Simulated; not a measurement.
# LaS (Fm-3m): settings compared, part 2 of 2

Earlier steps stand in the parts before.

### 4 Single point, PBEsol+D3(BJ), 23.57 Å³/atom (volume scaled by 0.94)

The input, input.yaml:

```yaml
crystal:
  lattice:
    - [0.0, 2.8672485402, 2.8672485402]
    - [2.8672485402, 0.0, 2.8672485402]
    - [2.8672485402, 2.8672485402, 0.0]
  atoms:
    - { symbol: La, position: [0.0, 0.0, 0.0] }
    - { symbol: S, position: [0.5, 0.5, 0.5] }
hamiltonian:
  xc: pbesol
  pseudopotentials: { kind: paw }
  dispersion: d3bj
kpoints:
  mp_grid: { grid: [8, 8, 8] }
scf:
  occupations: { method: fermi_dirac, width: 0.05 }
output:
  forces: true
  stress: true
  eigenvalues: true
```

Potentials or basis: built-in PAW.

On the command line:

```sh
> dft run input.yaml --threads 2 --pin off --max-ram 5120MiB --backend cpu --events-out ev --progress --plain --runs-dir out
```

Output:

```text
Warning: RAYON_NUM_THREADS=2 ignored (pool sized by the plan → 2); use --threads N
Engine: dft, aarch64-unknown-linux-gnu
Pseudopotentials: kind: paw
Pseudopotential: La, paw, valence charge 11, recommended cutoff 420 eV (normal), La.paw
Pseudopotential: S, paw, valence charge 6, recommended cutoff 420 eV (normal), S.paw
Functional definition: PBEsol
  exchange = pbesol_x
  correlation = pbesol_c
Crystal: 2 atoms, lattice volume = 47.144 Å³
Basis set: ecut = 420 eV, 941 PW (Γ), exchange–correlation on 60×60×60 points (8 copies of the dense FFT grid, shifted against one another)
Bands: 13, of which v1, the nominal top of the filled ones, is band 9 counted from 1 (8 counted from 0)
Symmetry: 48 space group operations
Space group: Fm-3m (ITA 225), of the structure as read, at distance tolerance 3.6e-5 Å
k-points: 29 of 512
Non-local potential: La, projectors of the file, l = 0: 3, l = 1: 2, l = 2: 2, l = 3: 3
Non-local potential: S, projectors of the file, l = 0: 2, l = 1: 2, l = 2: 2
PAW form: soft (Blöchl's): semilocal exchange-correlation on the pseudo side does not see the compensation charge
PAW frozen core: La, regenerated for the run's functional, and the local potential with it (the file was generated under x = pbe(κ = 0.804, μ = 0.2195149727645171), c = pbe(β = 0.06672455060314922))
PAW frozen core: S, regenerated for the run's functional, and the local potential with it (the file was generated under x = pbe(κ = 0.804, μ = 0.2195149727645171), c = pbe(β = 0.06672455060314922))
PAW one-centre angular grid: La, 590 points (default); XC on 64 Gauss nodes
PAW one-centre angular grid: S, 110 points (default); XC on 64 Gauss nodes
Initial density: superposition of atomic densities (neutral atoms: chi_scale 0, normalization atom), corrected by the library's trained network
Initial wavefunctions: pseudopotential atomic-orbital guess
Functional: x = pbesol(κ = 0.804, μ = 0.12345679012345678), c = pbesol(β = 0.046)
SCF iter   1: F=—  HF=-7051.559732 eV  |F-HF|=—  |Δ(HF+E_count)|=         —  Δρ=3.97e-3  dr2=1.19e-2  ethr=1.77e-3  ⟨swp⟩=4.5  Hψ=1917  notcnv=0
preconditioner: auto → none  [insulator: Δε(μ)=0.201 eV  Ē_g=11.821 eV  σ=0.050 eV  W_gap=0.60  n_scr=14 (ndim 8)  ℏωp=20.9 eV  f_vac=0.000  D(μ)=1.27/eV (n_scr^D=14)  ε∞_Penn≈4.1]
SCF iter   2: F=—  HF=-7051.556036 eV  |F-HF|=—  |Δ(HF+E_count)|=   3.70e-3  Δρ=1.62e-3  dr2=1.69e-3  ethr=7.02e-5  ⟨swp⟩=2.1  Hψ=886  notcnv=0
SCF iter   3: F=—  HF=-7051.555595 eV  |F-HF|=—  |Δ(HF+E_count)|=   4.41e-4  Δρ=7.14e-4  dr2=1.28e-4  ethr=9.97e-6  ⟨swp⟩=2.0  Hψ=733  notcnv=0
SCF iter   4: F=—  HF=-7051.555639 eV  |F-HF|=—  |Δ(HF+E_count)|=   4.45e-5  Δρ=2.46e-4  dr2=1.19e-5  ethr=7.55e-7  ⟨swp⟩=2.0  Hψ=501  notcnv=0
SCF iter   5: F=—  HF=-7051.555650 eV  |F-HF|=—  |Δ(HF+E_count)|=   1.08e-5  Δρ=1.99e-5  dr2=6.33e-8  ethr=6.98e-8  ⟨swp⟩=1.1  Hψ=394  notcnv=0
SCF iter   6: F=-7051.555650 eV  HF=-7051.555650 eV  |F-HF|=1.46e-10  |Δ(HF+E_count)|=   9.17e-8  Δρ=1.43e-6  dr2=2.55e-10  ethr=3.73e-10  ⟨swp⟩=3.0  Hψ=1385  notcnv=0
SCF 1 converged in 6 iterations: F = -7051.555650 eV  dr2 = 2.55e-10
SCF converged after 6 iterations
Free energy (F): -7051.555650 eV
Harris-Foulkes:  -7051.555650 eV  (|F-HF|=1.46e-10)
Internal energy: -7051.545392 eV  (E = F + TS)
E sigma→0 (E₀):  -7051.550521 eV
Entropy (-TS):   -0.010259 eV (-5.129 meV/atom)
Fermi energy:    12.351738 eV
--- Per-component energies (eV) ---
  E_band       = -7.933024
  E_kinetic    = 303.490739
  E_local      = -362.490084  (includes V_loc(G=0)·N_el)
  E_nonlocal   = 126.558935
  E_hartree    = 116.675293
  E_xc         = -236.885249
  E_vxc        = -237.843981  (∫ρ·V_xc dr)
  E_paw        = -5913.846785  (= ΣΔE_a)
  E_vpaw       = -70.999230  (= ΣTr[D̂ρ^β])
  E_aug_tail   = 0.000002  (compensation charges beyond the density's cutoff)
  E_ewald      = -1084.359629
  E_disp       = -0.920071  (pairwise vdW)
  E_core_change = 0.231459  (= ΣΔE_core)
  E_smearing   = -0.010259  (= −TS)
  E_closure    = 0.000000  (closes the sum)
  Σ components = -7051.555650   (vs F -7051.555650, Δ=0.00e0)
--- Forces (eV/Å), atoms counted from 1 ---
  atom   1  La    -0.00000000    -0.00000000    -0.00000000
  atom   2  S      0.00000000     0.00000000     0.00000000
  max |Σ_I F_I| component: 6.57e-31 eV/Å
--- Stress (GPa, compression-positive) ---
        0.385789       0.000000      -0.000000
        0.000000       0.385789       0.000000
       -0.000000       0.000000       0.385789
  P = ⅓ Tr σ = 0.3858 GPa (3.858 kbar)
--- Band table (eV; the first three rows and the last of 29) ---
  k-point 0: bands = ["-20.4121", "-3.8870", "-3.8870", "-3.8870", "-1.5543", "9.1702", "9.1702", "9.1702", "12.5456", "12.5456", "12.5456", "13.5999", "13.5999"]
  k-point 1: bands = ["-20.3968", "-4.2271", "-3.8973", "-3.8973", "-1.1765", "8.6299", "8.8230", "8.8230", "12.4865", "12.7855", "12.7855", "13.9763", "13.9763"]
  k-point 2: bands = ["-20.3597", "-4.8239", "-3.9218", "-3.9218", "-0.4799", "7.6186", "8.1867", "8.1867", "12.6524", "13.3759", "13.3759", "14.3558", "14.3558"]
  k-point 28: bands = ["-20.2742", "-4.5574", "-4.5117", "-4.5117", "-0.7324", "7.5793", "8.7623", "8.7623", "12.8741", "12.8741", "14.3807", "14.3807", "14.4422"]
```

It took 0.82 s on 2 threads of Arm Neoverse V1, shared host; peak memory 0.31 GiB.

What came out:

- Free energy: -7051.5557 eV
- Pressure: 0.4 GPa
- Band gap on the k mesh: none (metal or under the smearing width)

Caveat: pairwise dispersion overbinds metals, which lowers pressure and volume; the PAW data sets come from PBE, with cores solved anew for the run's functional, which leaves a small shift of forces and pressure.

### 5 Single point, PBEsol+D3(BJ), 24.07 Å³/atom (volume scaled by 0.96)

Changes to input.yaml since step 4:

```diff
@@ -2,5 +2,5 @@
   lattice:
-    - [0.0, 2.8672485402, 2.8672485402]
-    - [2.8672485402, 0.0, 2.8672485402]
-    - [2.8672485402, 2.8672485402, 0.0]
+    - [0.0, 2.8874410966, 2.8874410966]
+    - [2.8874410966, 0.0, 2.8874410966]
+    - [2.8874410966, 2.8874410966, 0.0]
   atoms:
```

On the command line:

```sh
> dft run input.yaml --threads 2 --pin off --max-ram 5120MiB --backend cpu --events-out ev --progress --plain --runs-dir out
```

Run time: 0.84 s. Hardware: 2 threads of Arm Neoverse V1, shared host; peak memory 0.32 GiB.

It converged, with:

* Free energy: -7051.5517 eV
* Pressure: -1.6 GPa
* Band gap on the k mesh: none (metal or under the smearing width)

Caveat: pairwise dispersion overbinds metals, which lowers pressure and volume; the PAW data sets come from PBE, with cores solved anew for the run's functional, which leaves a small shift of forces and pressure.

### 6 Single point, PBEsol+D3(BJ), 24.58 Å³/atom (volume scaled by 0.98)

Changes to input.yaml since step 5:

```diff
@@ -2,5 +2,5 @@
   lattice:
-    - [0.0, 2.8874410966, 2.8874410966]
-    - [2.8874410966, 0.0, 2.8874410966]
-    - [2.8874410966, 2.8874410966, 0.0]
+    - [0.0, 2.9073551128, 2.9073551128]
+    - [2.9073551128, 0.0, 2.9073551128]
+    - [2.9073551128, 2.9073551128, 0.0]
   atoms:
```

Potentials or basis: built-in PAW.

On the command line:

```sh
> dft run input.yaml --threads 2 --pin off --max-ram 5120MiB --backend cpu --events-out ev --progress --plain --runs-dir out
```

It took 0.84 s on 2 threads of Arm Neoverse V1, shared host; peak memory 0.31 GiB.

Results (log left out):

* Free energy: -7051.5360 eV
* Pressure: -3.4 GPa
* Band gap on the k mesh: none (metal or under the smearing width)

Caveat: pairwise dispersion overbinds metals, which lowers pressure and volume; the PAW data sets come from PBE, with cores solved anew for the run's functional, which leaves a small shift of forces and pressure.

### 7 Single point, PBEsol+D3(BJ), 25.08 Å³/atom

Changes to input.yaml since step 6:

```diff
@@ -2,5 +2,5 @@
   lattice:
-    - [0.0, 2.9073551128, 2.9073551128]
-    - [2.9073551128, 0.0, 2.9073551128]
-    - [2.9073551128, 2.9073551128, 0.0]
+    - [0.0, 2.927, 2.927]
+    - [2.927, 0.0, 2.927]
+    - [2.927, 2.927, 0.0]
   atoms:
```

On the command line:

```sh
> dft run input.yaml --threads 2 --pin off --max-ram 5120MiB --backend cpu --events-out ev --progress --plain --runs-dir out
```

Wall time 0.87 s (2 threads of Arm Neoverse V1, shared host); peak memory 0.32 GiB.

It converged, with:

- Free energy: -7051.5098 eV
- Pressure: -5.0 GPa
- Band gap on the k mesh: none (metal or under the smearing width)

Caveat: pairwise dispersion overbinds metals, which lowers pressure and volume; the PAW data sets come from PBE, with cores solved anew for the run's functional, which leaves a small shift of forces and pressure.

### 8 Single point, PBEsol+D3(BJ), 25.58 Å³/atom (volume scaled by 1.02)

Changes to input.yaml since step 7:

```diff
@@ -2,5 +2,5 @@
   lattice:
-    - [0.0, 2.927, 2.927]
-    - [2.927, 0.0, 2.927]
-    - [2.927, 2.927, 0.0]
+    - [0.0, 2.9463846709, 2.9463846709]
+    - [2.9463846709, 0.0, 2.9463846709]
+    - [2.9463846709, 2.9463846709, 0.0]
   atoms:
```

On the command line:

```sh
> dft run input.yaml --threads 2 --pin off --max-ram 5120MiB --backend cpu --events-out ev --progress --plain --runs-dir out
```

Run time: 0.87 s. Hardware: 2 threads of Arm Neoverse V1, shared host; peak memory 0.32 GiB.

The run converged. Its results:

- Free energy: -7051.4743 eV
- Pressure: -6.4 GPa
- Band gap on the k mesh: none (metal or under the smearing width)

Caveat: pairwise dispersion overbinds metals, which lowers pressure and volume; the PAW data sets come from PBE, with cores solved anew for the run's functional, which leaves a small shift of forces and pressure.

### 9 Single point, PBEsol+D3(BJ), 26.08 Å³/atom (volume scaled by 1.04)

Changes to input.yaml since step 8:

```diff
@@ -2,5 +2,5 @@
   lattice:
-    - [0.0, 2.9463846709, 2.9463846709]
-    - [2.9463846709, 0.0, 2.9463846709]
-    - [2.9463846709, 2.9463846709, 0.0]
+    - [0.0, 2.965517575, 2.965517575]
+    - [2.965517575, 0.0, 2.965517575]
+    - [2.965517575, 2.965517575, 0.0]
   atoms:
```

Potentials or basis: built-in PAW.

On the command line:

```sh
> dft run input.yaml --threads 2 --pin off --max-ram 5120MiB --backend cpu --events-out ev --progress --plain --runs-dir out
```

Wall time 0.87 s (2 threads of Arm Neoverse V1, shared host); peak memory 0.32 GiB.

Results (log left out):

```
Free energy            : -7051.4306 eV
Pressure               : -7.6 GPa
Band gap on the k mesh : none (metal or under the smearing width)
```

Caveat: pairwise dispersion overbinds metals, which lowers pressure and volume; the PAW data sets come from PBE, with cores solved anew for the run's functional, which leaves a small shift of forces and pressure.

### 10 Single point, PBEsol+D3(BJ), 26.58 Å³/atom (volume scaled by 1.06)

Changes to input.yaml since step 9:

```diff
@@ -2,5 +2,5 @@
   lattice:
-    - [0.0, 2.965517575, 2.965517575]
-    - [2.965517575, 0.0, 2.965517575]
-    - [2.965517575, 2.965517575, 0.0]
+    - [0.0, 2.9844067312, 2.9844067312]
+    - [2.9844067312, 0.0, 2.9844067312]
+    - [2.9844067312, 2.9844067312, 0.0]
   atoms:
```

On the command line:

```sh
> dft run input.yaml --threads 2 --pin off --max-ram 5120MiB --backend cpu --events-out ev --progress --plain --runs-dir out
```

Wall time 0.88 s (2 threads of Arm Neoverse V1, shared host); peak memory 0.32 GiB.

The run converged. Its results:

* Free energy: -7051.3795 eV
* Pressure: -8.7 GPa
* Band gap on the k mesh: none (metal or under the smearing width)

Caveat: pairwise dispersion overbinds metals, which lowers pressure and volume; the PAW data sets come from PBE, with cores solved anew for the run's functional, which leaves a small shift of forces and pressure.

### 11 Equation of state, PBEsol+D3(BJ)

This step only gathers the single runs of the series.

Results:

| Property | Result |
| --- | --- |
| Equilibrium volume | 23.66 Å³/atom (rough: see the caveat) |
| Bulk modulus | 98 GPa (rough) |

Energy against volume, from the lowest point:
```tsv
volume (Å³/atom)	energy (meV/atom)
23.572	0.00
24.074	1.97
24.575	9.83
25.077	22.92
25.578	40.66
26.080	62.55
26.581	88.10
```

Caveat: the minimum lies near or beyond the end of the volumes run.

### 12 Overview

| task | level | k mesh | points for each segment of the path | atoms under strain | gap on the mesh (eV) | pressure (GPa) |
| --- | --- | --- | --- | --- | --- | --- |
| band structure | PBE | 8 × 8 × 8 | 14 | - | none | 1.3 |
| elastic constants | PBE | 7 × 7 × 7 | - | relaxed | none | 1.3 |
| equation of state | PBEsol+D3(BJ) | 8 × 8 × 8 | - | - | - | - |

Alike in all rows: potentials or basis built-in PAW; no spin polarisation; cell as given; cutoff (eV) 420; smearing fermi-dirac 0.05 eV.

Caveats: spin-orbit coupling is left out, which moves the levels of the heavy elements (some runs); elastic constants of metals need much finer meshes, so these are rough (some runs); the minimum lies near or beyond the end of the volumes run (some runs).

Total energies depend on the potentials used, so only differences within one code and one set of settings carry meaning.
